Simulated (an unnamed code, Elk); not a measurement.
# Ti$_{2}$O: Fourier components of the all-electron density

```
CELL_PARAMETERS angstrom
2.91940 0.00000 0.00000
-1.45970 2.52827 0.00000
0.00000 0.00000 4.71300
ATOMIC_POSITIONS crystal
Ti 0.66667 0.33333 0.27874
Ti 0.33333 0.66667 0.72126
O 0.00000 0.00000 0.00000
```

Atoms are numbered in the order listed.

The conventional cell has a = 2.919 Å, b = 2.919 Å, c = 4.713 Å, α = 90.00°, β = 90.00°, γ = 120.00°. Ti (atom 1) has 3 O at 2.14 Å as nearest neighbours. O (atom 3) is surrounded by 6 Ti at 2.14 Å.

The cell comes from COD entry 1532773, which wasn't checked; take it as a given geometry.

Theory: DFT, PBE, all-electron APW+lo, Dirac cores, scalar-relativistic bands in Elk 11.2.3 with local patches.

The runs use a Γ-centred 11×11×6 k mesh, Fermi–Dirac smearing of 0.0816 eV, R·Kmax = 8 on the mean sphere radius, lmax = 10, no spin polarisation; the unnamed code's LAPW agrees with Elk's plain run of this crystal in finding no gap (where the two part, Elk's levels and gaps are left out).

|F| is in electrons for the cell listed above (3 atoms), for atoms at rest (no thermal factor, no anomalous dispersion); h k l refer to that cell's reciprocal vectors, one member of each set of equal d and |F|.

```
  h k l  count   d (Å)  sin θ/λ (1/Å)  F modulus (e)
  0 0 1      2  4.7130          0.106           0.05
  0 1 0      6  2.5283          0.198              ?
  0 0 2      2  2.3565          0.212              ?
  0 1 1      6  2.2279          0.224          17.64
  1 0 1      6  2.2279          0.224          33.95
  1 0 2      6  1.7238          0.290           8.90
 1 -1 2      6  1.7238          0.290          24.92
  0 0 3      2  1.5710          0.318          16.91
 1 -2 0      6  1.4597          0.343          27.88
 2 -1 1     12  1.3944          0.359              ?
1 -1 -3      6  1.3344          0.375          19.61
  0 1 3      6  1.3344          0.375          14.36
```

**Question.** Fill in the row 2 -1 1.

**Answer.** |F| = 0.79 e.

**Question.** Fill in the row 0 1 0.

**Answer.** |F| = 10.20 e.

**Question.** Fill in the row 0 0 2.

**Answer.** |F| = 23.44 e.

**Question.** What is F(000)?

**Answer.** The number of electrons in the cell, 52.

Wall-clock with 3 atoms in the input: unnamed code, 51 s, on one thread (processor not recorded). The unnamed code was a development build.
